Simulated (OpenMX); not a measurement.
A run of OpenMX 3.8.5:

File CsBr.dat:

```
System.CurrrentDirectory             ./
System.Name                          CsBr
DATA.PATH                            ./DFT_DATA13
level.of.stdout                      1
level.of.fileout                     0
Species.Number                       2
<Definition.of.Atomic.Species
  Cs  Cs12.0-s3p2d2          Cs_PBE13
  Br  Br7.0-s3p2d2           Br_PBE13
Definition.of.Atomic.Species>

Atoms.Number                         2
Atoms.SpeciesAndCoordinates.Unit     FRAC
<Atoms.SpeciesAndCoordinates
    1  Cs   -0.0035120000    0.0014610000    0.0041110000   4.500  4.500
    2  Br    0.5005020000    0.4980900000    0.4989750000   3.500  3.500
Atoms.SpeciesAndCoordinates>

Atoms.UnitVectors.Unit               Ang
<Atoms.UnitVectors
     0.0000000000    3.6610350593    3.6610350593
     3.6610350593    0.0000000000    3.6610350593
     3.6610350593    3.6610350593    0.0000000000
Atoms.UnitVectors>

scf.XcType                           GGA-PBE
scf.SpinPolarization                 off
scf.ElectronicTemperature            580.226
scf.energycutoff                     500.0
scf.maxIter                          100
scf.EigenvalueSolver                 band
scf.Kgrid                            7 7 7
scf.Mixing.Type                      rmm-diisk
scf.Init.Mixing.Weight               0.05
scf.Min.Mixing.Weight                0.001
scf.Max.Mixing.Weight                0.3
scf.Mixing.History                   25
scf.Mixing.StartPulay                8
scf.criterion                        1.0e-8
scf.stress.tensor                    on
MD.Type                              nomd
```

Potentials or basis: OpenMX 2013 PBE set, Cs12.0-s3p2d2, Br7.0-s3p2d2, grid cutoff 500 Ry.

The run is started by

```console
$ openmx CsBr.dat -nt 1 > CsBr.std
```

Hardware: 1 thread of Arm Neoverse V1, with other jobs on the host.

Q: How long does it take, and how much memory?

A: Wall time 3.5 min on 1 thread of Arm Neoverse V1 (shared host), peak memory 2.5 GiB. Counts: k points 172, basis 38, scf iterations 16.
